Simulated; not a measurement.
# Ba7Cl2F12: Quadrupolar parameters

The cell is a Materials Project structure (computed, not necessarily an observed phase).

Space group P-6 (No. 174); a = 10.6844, c = 4.1829 Å, γ = 120.00°.

```csv
site,Wyckoff,site symmetry,x,y,z
Ba1,3k,m..,0.6214,0.5531,0.5000
Ba4,3j,m..,0.7430,0.9663,0.0000
Ba7,1c,-6..,0.3333,0.6667,0.0000
Cl8,1b,-6..,0.0000,0.0000,0.5000
Cl9,1e,-6..,0.6667,0.3333,0.0000
F10,3k,m..,0.3829,0.2796,0.5000
F13,3k,m..,0.5488,0.7647,0.5000
F16,3j,m..,0.7640,0.7290,0.0000
F19,3j,m..,0.4545,0.5108,0.0000
```

One atom of each set is listed.

All values are calculated (DFT, r2SCAN, plane waves and PAW, scalar-relativistic, 500 eV cutoff, Γ-centred 3×3×5 k-points, Fermi–Dirac smearing 0.02 eV), not measured.

Conventions: |V_zz| ≥ |V_yy| ≥ |V_xx|, η = (V_xx − V_yy)/V_zz, C_Q = eQV_zz/h.

137Ba: I = 3/2, Q = 236.0 mb; ³⁵Cl: I = 3/2, Q = -81.12 mb. Quadrupole moments are those of Pyykkö's year-2017 table.

| site | atoms | first shell | V_zz (10²¹ V/m²) | η | C_Q (MHz) |
| --- | --- | --- | --- | --- | --- |
| Ba1 | 3 | 7 F at 2.64–2.75 Å, 2 Cl at 3.35 Å | 7.01 | 0.28 | 40.0 |
| Ba4 | 3 | 7 F at 2.60–2.97 Å, 2 Cl at 3.33 Å | -6.93 | 0.22 | -39.5 |
| Ba7 | 1 | 9 F at 2.57–2.89 Å | 7.42 | 0.00 | 42.3 |
| Cl8 | 1 | 6 Ba at 3.33 Å | 0.74 | 0.00 | -1.44 |
| Cl9 | 1 | 6 Ba at 3.35 Å | 1.07 | 0.00 | -2.11 |
| F10 | 3 | 4 Ba at 2.63–2.75 Å | 0.77 | 0.10 | – |
| F13 | 3 | 5 Ba at 2.73–2.97 Å | -1.53 | 0.08 | – |
| F16 | 3 | 4 Ba at 2.65–2.71 Å | 0.41 | 0.12 | – |
| F19 | 3 | 4 Ba at 2.57–2.64 Å | 0.66 | 0.21 | – |

An axis of threefold or higher order runs through Ba7, Cl8 and Cl9, so V_zz lies along it and η is zero. At F13 V_zz points along its shortest bond, to Ba (within 10°).

F has no stable isotope with a ground-state quadrupole moment in the table, so no C_Q is given.

Without spin–orbit coupling (the program notes it for Ba) the gradients can shift by some per cent, and by up to a factor of two, as the program warns.

The run behind this (21 atoms in its input) needed 2.1 min of wall time on one thread of Arm Neoverse V2. The command was `dft run input.yaml --threads 1 --pin off --max-ram 2560MiB --backend cpu --events-out ev --progress --plain --runs-dir out`. The host was shared, so the time is rough. The program was a development build.
